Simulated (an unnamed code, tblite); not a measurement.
## A script for CaCl$_{2}$ (GFN2-xTB)

These are simulated results from tblite 0.8.0, not measurements. The cell began as a measured structure and was relaxed with r2SCAN in plane waves (unnamed code). All runs are without spin polarisation.

The symmetry is Pnnm (No. 58, orthorhombic); conventional cell a = 6.247 Å, b = 6.492 Å, c = 4.153 Å, 28.07 Å³ an atom. Ca is surrounded by 6 Cl at 2.74–2.75 Å; Cl is surrounded by 3 Ca at 2.74–2.75 Å.

tblite solves periodic systems at the zone centre alone, so the script builds a cluster of 2×2×2 conventional cells (48 atoms), which folds in a coarse mesh of k points.

Input script:

```python
import json
from ase import Atoms
from ase.build import make_supercell
from ase.units import Bohr, GPa, Hartree
from tblite.interface import Calculator

atoms = Atoms(['Ca', 'Ca', 'Cl', 'Cl', 'Cl', 'Cl'],
              cell=[[6.2469995, 0.0, 0.0], [0.0, 6.49207539, 0.0], [0.0, 0.0, 4.15321829]],
              scaled_positions=[[0.0, 0.0, 0.0], [0.5, 0.5, 0.5], [0.27217784, 0.332463507, 0.0], [0.72782216, 0.667536493, 0.0], [0.77217784, 0.167536493, 0.5], [0.22782216, 0.832463507, 0.5]],
              pbc=True)
cluster = make_supercell(atoms, [[2, 0, 0], [0, 2, 0], [0, 0, 2]])
calc = Calculator('GFN2-xTB', cluster.numbers, cluster.positions / Bohr, lattice=cluster.cell[:] / Bohr, periodic=cluster.pbc)
calc.set('temperature', 0.02 / Hartree)
calc.set('max-iter', 150)
res = calc.singlepoint()
levels = res.get('orbital-energies') * Hartree
nv = round(res.get('orbital-occupations').sum() / 2)
cells = len(cluster) // len(atoms)
out = {'energy_per_cell': res.get('energy') * Hartree / cells, 'homo': levels[nv - 1], 'lumo': levels[nv],
       'stress': (-res.get('virial') * Hartree / cluster.get_volume() / GPa).tolist(), 'charges': res.get('charges')[:len(atoms)].tolist(), 'electrons': 2 * nv / cells}
json.dump(out, open('results.json', 'w'))
for key, value in out.items():
    print(key, value)
```

Command: `python run.py`.

The log:

```
------------------------------------------------------------
  cycle        total energy    energy error   density error
------------------------------------------------------------
      1     -152.1307808409  -1.5219730E+02   5.2192840E-01
      2     -155.0619123005  -2.9311315E+00   3.2926523E-01
      3     -152.4521060852   2.6098062E+00   3.1229794E-01
      4     -154.6645324220  -2.2124263E+00   1.9323760E-01
      5     -155.9751257954  -1.3105934E+00   1.6015554E-01
      6     -155.8963600900   7.8765705E-02   2.1755025E-01
      7     -156.6146983090  -7.1833822E-01   1.7318039E-02
      8     -156.6219603185  -7.2620096E-03   1.0105852E-02
      9     -156.6246783974  -2.7180789E-03   7.4225711E-03
     10     -156.6273718628  -2.6934653E-03   2.5480116E-03
     11     -156.6274431551  -7.1292341E-05   1.5833275E-03
     12     -156.6271671773   2.7597777E-04   2.8546539E-03
     13     -156.6273288209  -1.6164353E-04   2.3666230E-03
     14     -156.6275065134  -1.7769250E-04   1.4305494E-03
     15     -156.6275994372  -9.2923855E-05   1.3936457E-04
     16     -156.6275999203  -4.8304085E-07   4.8803880E-05
     17     -156.6275998951   2.5137524E-08   2.2351704E-05
     18     -156.6275999071  -1.1999333E-08   2.3470955E-05
     19     -156.6275999173  -1.0185374E-08   1.6631227E-05
------------------------------------------------------------

energy_per_cell -532.7567604274988
homo -13.236700200616541
lumo -9.62016323949773
stress [[-4.01573336930423, 2.9879150284782324e-06, 2.143398129958046e-06], [2.9879150285084003e-06, -4.7530511197571625, 1.9988229707094425e-06], [2.1433981299744576e-06, 1.9988229707346333e-06, -2.916534170246782]]
charges [0.6219084983077722, 0.6219074869227509, -0.3109558321871759, -0.3109547230682472, -0.3109568697467521, -0.3109567634837182]
electrons 32.0
```

The cycle table is in hartree for the whole cluster, and the lines after it are in eV (the energy for one cell). The printed stress is in GPa and positive in compression, and the pressure is its mean diagonal.

GFN2-xTB gives a gap of 3.62 eV. On the same cell, plane-wave PBE (unnamed code, 4×4×6 k points and the special points) gives a gap of 5.44 eV and r2SCAN a gap of 6.02 eV; on shared hosts these took about 13 and 27 core-seconds on the 6-atom cell. Semilocal gaps usually lie below measured ones. xTB was fitted to molecules, so gaps, charges and pressures of solids can be far off, and the gap also depends on the size of the cluster.

The same script was run on cells scaled at fixed shape and fractional coordinates:

| volume (Å³/atom) | energy (meV/atom) | pressure (GPa, positive in compression) | gap (eV) |
| --- | --- | --- | --- |
| 24.70 | -70.1 | -2.54 | 4.61 |
| 26.39 | -38.7 | -3.37 | 4.08 |
| 28.07 | 0.0 | -3.90 | 3.62 |
| 29.76 | 43.2 | -4.29 | 3.22 |
| 31.44 | 89.2 | -4.48 | 2.87 |

The minimum lies beyond the smallest of these volumes.

xTB was fitted mostly to molecules, and a small cluster samples few k points, so gaps, pressures and kinks along a curve can be far from a solid's.
